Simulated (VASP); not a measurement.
YbS:

```
Yb S
1.0
     0.00000    2.83190    2.83190
     2.83190    0.00000    2.83190
     2.83190    2.83190    0.00000
Yb S
1 1
Direct
  0.50000 0.50000 0.50000
  0.00000 0.00000 0.00000
```

The cell is a database's computed one.

Base run:

* Program: VASP 6.6.1
* Functional: PBE
* Potentials or basis: VASP PAW PBE potentials, release 64 (Yb, S)
* Cutoff: 520 eV
* k mesh: 9 × 9 × 9
* Occupations: fermi-dirac, width 0.02 eV
* Spin: no spin polarisation

Its results: band gap on the k mesh none (metal or under the smearing width); pressure -2.8 GPa.

Problem. The run is repeated on the same cell with these changes: functional from PBE to PBEsol. What comes out?

Solution. Band gap on the k mesh none (metal or under the smearing width); pressure -6.3 GPa.

PBEsol binds more tightly than PBE, so the same cell stands under less pressure.

Caveats: without U or exact exchange the f levels are misplaced, which can close gaps and shift moments and volumes; the PAW data sets were made with another functional, which shifts forces and pressure a little (some runs).

Cost: of two timed runs behind this (inputs of 2 atoms), the shorter took 52 s of wall time and the longer 59 s, on one MPI rank of Intel Xeon 6975P-C (Granite Rapids). Launch command: `mpirun -np 1 vasp_std > vasp.out`. The hosts were shared with other jobs.
